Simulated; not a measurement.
# RbTh2Se6

Method: PBE, scalar-relativistic; no spin polarisation; PAW, 420 eV, 8×8×8 k-mesh, Gaussian smearing of 0.05 eV; PAW files: the program's generated set soft_2.

```xyz
9
Lattice="-2.1263 2.8081 11.4955 2.1263 -2.8081 11.4955 2.1263 2.8081 -11.4955" Properties=species:S:1:pos:R:3 pbc="T T T"
Rb    0.0000    0.0000    0.0000
Se    2.1263    1.4388   -2.5034
Se    0.0000    0.0000    5.2548
Se    2.1263    1.4388    2.5034
Se    0.0000    1.3693    8.9921
Se    0.0000    1.3693   13.9989
Se    0.0000    0.0000   17.7362
Th    2.1263    0.0000    7.3514
Th    0.0000    2.8081    4.1441
```

The chain of runs began from a structure of the Materials Project database, expanded in volume; all values here are this work's own. Such entries can be computed or ordered models and not known phases.

Path: Γ–X–F2 | Σ0–Γ–Y0 | U0–X | Γ–R–W–S–Γ–T–W, with Γ = (0.000, 0.000, 0.000), X = (0.500, 0.500, -0.500), F2 = (0.259, 0.741, -0.259), Σ0 = (-0.259, 0.259, 0.259), Y0 = (0.265, -0.265, 0.265), U0 = (0.735, 0.265, -0.265), R = (0.000, 0.500, 0.000), W = (0.250, 0.250, 0.250), S = (0.500, 0.000, 0.000), T = (0.000, 0.000, 0.500) in reciprocal vectors of the calculation's cell.

Question: Is it a metal or an insulator, and if it has a gap, where are the band edges on this path?

Answer: A metal: bands cross the Fermi level.

Levels between -4 and 4 eV from the Fermi level at the path's named points:
```tsv
point	below E_F (eV)	above E_F (eV)
Γ	-3.82 -3.48 -3.14 -2.94 -2.69 -2.33 -1.54 -1.43 -1.39 -1.31 -1.08 -1.01 -0.81	1.12 1.56 1.80 1.96 2.07 2.11 2.17 2.33 2.34 2.44 2.47 2.52 2.64 2.75 2.81 2.82 2.83 3.30 3.57 3.88 3.94
X	-3.82 -3.16 -3.12 -2.97 -2.67 -2.30 -1.83 -1.41 -1.40 -1.29 -1.09 -1.05 -0.79	0.95 1.78 1.81 1.95 2.13 2.16 2.17 2.31 2.34 2.40 2.44 2.52 2.63 2.63 2.80 2.84 3.31 3.42 3.55 3.73
F2 and Σ0	-3.85 -3.40 -3.39 -3.12 -2.99 -2.56 -2.55 -1.86 -1.79 -1.58 -1.49 -1.39 -1.21	1.81 1.86 1.91 1.94 2.02 2.05 2.14 2.20 2.37 2.39 2.47 2.52 2.53 2.53 3.25 3.33 3.42 3.59 3.80 3.96
Y0 and U0	-3.96 -3.78 -3.26 -3.17 -2.92 -2.92 -2.38 -2.27 -2.18 -2.14 -2.10 -2.03 -1.90 -1.58 -1.41 -1.41 -0.74 -0.72	1.49 1.60 2.05 2.10 2.19 2.21 2.29 2.34 2.54 2.55 2.67 2.79 2.88 2.89 2.91 2.98 3.02 3.14 3.89 3.96
R	-3.88 -3.41 -3.38 -3.06 -3.05 -2.58 -2.53 -1.87 -1.77 -1.54 -1.51 -1.37 -1.24	1.82 1.84 1.92 1.93 2.02 2.05 2.16 2.18 2.38 2.38 2.50 2.50 2.53 2.53 3.25 3.33 3.41 3.60 3.83 3.92
W	-3.26 -3.13 -2.88 -2.87 -2.34 -2.31 -2.27 -2.26 -2.08 -1.91 -1.90 -1.85 -1.67 -1.64 -0.80 -0.74	1.83 1.84 2.09 2.11 2.15 2.19 2.19 2.19 2.44 2.45 2.51 2.51 2.65 2.65 3.51 3.63 3.66 3.74
S	-3.87 -3.85 -3.21 -3.20 -2.92 -2.91 -2.46 -2.25 -2.16 -2.12 -1.97 -1.96 -1.86 -1.77 -1.43 -1.40 -0.81 -0.75	1.53 1.55 2.07 2.08 2.20 2.20 2.31 2.33 2.54 2.55 2.69 2.77 2.87 2.88 2.91 2.98 3.02 3.15 3.83
T	-3.26 -3.13 -2.90 -2.84 -2.37 -2.27 -2.27 -2.25 -2.11 -1.91 -1.90 -1.85 -1.68 -1.63 -0.80 -0.74	1.82 1.84 2.09 2.11 2.14 2.19 2.19 2.20 2.44 2.46 2.51 2.51 2.64 2.65 3.51 3.63 3.66 3.74
```

With 129 valence electrons in the calculation's cell and no magnetic order, the bands, two electrons each, can't all be full or empty: band theory demands a metal. (Only strong correlation, outside this picture, could make a Mott insulator of it.)

No spin–orbit coupling, a notable omission for heavy elements. Spin polarisation wasn't tried.

A run of the PBE single point behind this (9 atoms in its input) took 3.5 min (wall time) on 4 threads of Intel Xeon Platinum 8259CL (Skylake/Cascade Lake), with a peak memory of 4.1 GiB. Launch command: `dft run input.yaml --threads 4 --pin off --max-ram 6144MiB --backend cpu --events-out ev --progress --plain --runs-dir out`. The host was shared with other jobs. The program was a development build.
